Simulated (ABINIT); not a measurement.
Crystal: LaN.

```
La N
1.0
     4.45848    0.00000    0.00000
     0.00000    4.45848    0.00000
     0.00000    0.00000    3.75611
La N
2 2
Direct
  0.00000 0.50000 0.73851
  0.50000 0.00000 0.26149
  0.00000 0.00000 0.00000
  0.50000 0.50000 0.00000
```

The cell comes from a database or a generator and needn't be the stable form of this composition.

Base run:

```yaml
Program: ABINIT 10.8.3 (patched build)
Functional: PBE
Potentials_or_basis: JTH PAW PBE v2.0
Cutoff: 707 eV
k_mesh: 6 × 6 × 7
Occupations: fermi-dirac, width 0.05 eV
Spin: no spin polarisation
```

Its results: band gap on the k mesh 1.68 eV, indirect (least direct gap 1.94 eV); pressure 0.8 GPa; largest force 0.042 eV/Å.

Question: The run is repeated on the same cell with these changes: potentials or basis from JTH PAW PBE v2.0 to unnamed-code NC PBE; cutoff from 707 eV to 1497 eV. What comes out?

Answer: Band gap on the k mesh 1.70 eV, indirect (least direct gap 1.97 eV); pressure -0.1 GPa; largest force 0.019 eV/Å.

Caveats: spin-orbit coupling is left out, which moves the levels of the heavy elements; an odd mesh through Γ misses points on the zone boundary, where band edges often lie.

Cost: of two timed runs behind this (PBE single point; inputs of 4 atoms), the shorter needed 2.7 min of wall time and the longer 18 min, on one thread of Arm Neoverse V1. Launch command: `abinit run.abi > log 2>&1`. The hosts were shared with other jobs.
